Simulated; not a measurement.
## AgI: changes ranked by their effect on the pressure

```
CELL_PARAMETERS angstrom
0.00000 3.03350 3.03350
3.03350 0.00000 3.03350
3.03350 3.03350 0.00000
ATOMIC_POSITIONS crystal
Ag 0.00000 0.00000 0.00000
I 0.50000 0.50000 0.50000
```

Atom numbers follow the list: Ag1, I2.

The cell is COD entry 1509386, as deposited and not checked against the literature; nothing was relaxed.

The calculation used DFT, PBE, all-electron LAPW, scalar-relativistic.

Numerical set-up: a Γ-centred 8×8×8 k mesh, Fermi–Dirac smearing of 0.01 eV, basis error target 0.25 meV/atom, no spin polarisation.

Spin–orbit coupling is off unless a change turns it on.

In this reference run the pressure is 1.8 GPa (positive in compression). Each change below is made alone, on the same k mesh, with fractional coordinates held unless an atom is moved; x, y and z are the Cartesian axes.

Q: Order the changes by the shift of the pressure, most negative first.
A. atom 2 (I) moved by (0.0000, 0.0000, 0.2000) Å
B. volume scaled by 0.975
C. x and y strained by +3 %, z held
D. z strained by +1.5 % at fixed volume
E. volume scaled by 1.025

A: C (-2.2 GPa), E (-1.0 GPa), D (0.0 GPa), A (+0.5 GPa), B (+1.2 GPa).

Cost: 6 timed runs behind this (inputs of 2 atoms) needed 10 to 56 s of wall time each (median 28 s), on one thread (processor not recorded). The program was a development build.
